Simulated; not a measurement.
**Sc$_{2}$SO$_{2}$, a database entry at a rescaled volume**

```xyz
10
Lattice="1.7521 3.0347 0.0000 -1.7521 3.0347 0.0000 0.0000 0.0000 12.4642" Properties=species:S:1:pos:R:3 pbc="T T T"
O    -0.0002    2.0232    0.8239
O    -0.0002    4.0462    7.0560
O    -0.0002    2.0232    5.4082
O     0.0000    4.0465   11.6403
S     0.0000    0.0000    3.1160
S     0.0000    0.0000    9.3481
Sc   -0.0002    2.0232   11.1302
Sc   -0.0002    4.0462    4.8982
Sc   -0.0002    2.0232    7.5660
Sc    0.0000    4.0465    1.3339
```

Level: PBE, no spin polarisation; 420 eV; 8×8×2 Γ-centred mesh; fermi-dirac occupations (width 0.1 eV); the program, fixed geometry.

Task: Is the cell too large or too small?

Result: The pressure is 5.1 GPa (compression positive), so with the atoms held at these fractions the cell would first expand.

Task: What is the band gap?

Result: The gap is 2.01 eV, indirect (the least direct gap found is 2.76 eV).

Task: What do density and ELF say about some of the short contacts?

Result: O–Sc at 2.09 Å: least valence density 0.52 e/Å³ and ELF 0.17 there. S–Sc at 2.70 Å: least valence density 0.24 e/Å³ and ELF 0.16 there. S–O at 3.06 Å: least valence density 0.14 e/Å³ and ELF 0.10 there, a closed-shell (ionic or weak) contact. These are pseudo-fields; inside the PAW spheres they differ from the all-electron ones.

Task: Which orbitals make up the band edges?

Result: Within 0.7 eV of the edges, the states project mainly on S p (75 %) and O p (12 %) below the gap and on Sc d (86 %) above it.

Task: Is it stable against the elements?

Result: -3.03 eV an atom against the elements' usual phases (free molecules for gases, crystals otherwise, with no correction for O₂ or N₂), so it is bound against them; other compounds may still compete. Relaxing would lower it.

Origin: a database entry at a rescaled volume.

Timing: the run behind this (10 atoms in its input) needed 93 s on one thread (processor not recorded). The program was a development build.
